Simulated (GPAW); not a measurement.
Runs of GPAW 26.7.0 on Ge. It takes space group I4_1/amd (No. 141, tetragonal). The conventional cell has a = 5.149 Å, b = 5.149 Å, c = 2.795 Å, α = 90.00°, β = 90.00°, γ = 90.00°. Ge (site symmetry -4m2) has 6 Ge at 2.67 to 2.79 Å as nearest neighbours. This isn't the form of Ge at room conditions, which is diamond.

```csv
task,level,potentials or basis,spin,cell,k mesh,band path,band points,spin axis theta (degrees),spin axis phi (degrees),soc after scf,gap on the mesh (eV),pressure (GPa)
single point,PBE,"GPAW PAW data sets (gpaw-data 1.2.1), pw",off,as given,11 × 11 × 11,-,-,-,-,-,none,3.1
band structure,PBEsol,"PAW data sets generated in the run's folder for this functional, pw","SOC, no magnetisation",as given,8 × 8 × 8,"GXMGZPNZ1M,XP",60,0,0,second variation,-,(a)
relaxation of cell and atoms,LDA,"the program's PAW data sets (release 1.2.1) made for this functional, pw",off,relaxed,11 × 11 × 11,-,-,-,-,-,none,0.1
relaxation of cell and atoms,PBEsol,"PAW data sets generated in the run's folder for this functional, pw",off,relaxed to -1 GPa,11 × 11 × 11,-,-,-,-,-,none,-1.0
band structure,PBEsol,"PAW data sets generated in the run's folder for this functional, pw",off,as given,11 × 11 × 11,"GXMGZPNZ1M,XP",80,-,-,-,-,-0.7
single point,PBE,"GPAW PAW data sets (gpaw-data 1.2.1), pw",off,"atoms moved at random, drawn with an rms of 0.05 Å",11 × 11 × 11,-,-,-,-,-,none,3.1
```

Alike in all rows: cutoff (eV) 600; smearing fermi-dirac 0.05 eV.

Estimate the missing entries.

(a) -0.9.

Caveats: the real-space grid changes only in steps as the cell moves (some runs); spin-orbit coupling was added after a scalar SCF, so levels and gaps hold it while energy, forces, pressure and moments don't (some runs); this program's spin-orbit splittings come out too wide for heavy elements (some runs).

A k mesh can miss the band edges, and rows without SOC leave out spin-orbit coupling on Ge.

A gap of «none» marks a metal or a gap under the smearing width.

Wall time of the runs with 2 atoms in the input: PBEsol band structure (2 runs), 30 to 49 s each; PBE single point (2 runs), 28 s to 2.5 min each; LDA cell relaxation, 90 s; PBEsol cell relaxation, 2.1 min. They ran on one thread of Arm Neoverse V1 or Arm Neoverse V2. The times give a sense of scale, and aren't a controlled comparison. The hosts were shared, so the times are rough.
